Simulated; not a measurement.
BAsO₄: enthalpy against pressure

BAsO₄, I-4, a = 4.486 Å, c = 6.814 Å. The structure is a COD entry; whether it is the stable form wasn't checked. The program: r2SCAN, PAW, 500 eV, Γ-centred 8×8×8 mesh on 6 atoms, Gaussian smearing 0.02 eV; no spin polarisation. Cell and atoms are relaxed at each pressure, and no other structure is tried, so the rows at high pressure may lie past a change of phase. y is the enthalpy over the state at zero pressure; there V0 = 11.424 Å³/atom. The pressures are the targets, met within 0.05 GPa.

| P (GPa) | y (eV/atom) |
| --- | --- |
| -1.0 | -0.0720 |
| 0.0 | 0.0000 |
| 1.0 | 0.0707 |
| 4.0 | 0.2758 |
| 12.0 | 0.7828 |
| 25.0 | ? |
| 50.0 | 2.7788 |
| 90.0 | 4.5788 |

Question: Fit y = c1 P + c2 P² + c3 P³ to the other rows, say what c1 and c2 mean, and predict the missing value.

Answer: Least squares on the rows shown. y = 0.069579 P − 0.00037052 P² + 1.8079×10⁻⁶ P³. Since dH/dP = V, c1 is V0: 0.069579 eV/GPa × 160.2 = 11.147 Å³ against 11.424; c2 = −V0/(2B0) gives B0 = 94 GPa, where a Birch–Murnaghan fit to the volumes of the same runs (not shown) gives 53 GPa: a cubic over this range folds the higher terms into c2. Above P = −c2/(3 c3) = 68 GPa the cubic's slope, the volume, would rise with pressure, so the form fails there. At P = 25.0 the fit asked for gives 1.5361 eV/atom. The run gave 1.5201 eV/atom, so the fit is 0.0160 eV/atom too high, 0.34 % of the span of the series, against an rms of 0.0019 eV/atom on the fitted rows. With a term in P⁴ added, a fit to the same known rows predicts 1.5160 eV/atom, so most of the miss is curvature that the known rows already hold.

The mesh isn't the same in all rows (8×8×8, 10×10×10).

Cost: 15 of the runs behind this (inputs of 6 atoms) took 46 s to 4.5 min of wall time each (median 2.4 min), on one thread of Arm Neoverse V1. Of these: r2SCAN cell relaxation, 2.4 min. Launch command: `dft run input.yaml --threads 1 --pin off --max-ram 2560MiB --backend cpu --events-out ev --progress --plain --runs-dir out`. The hosts were shared with other jobs. The program was a development build.
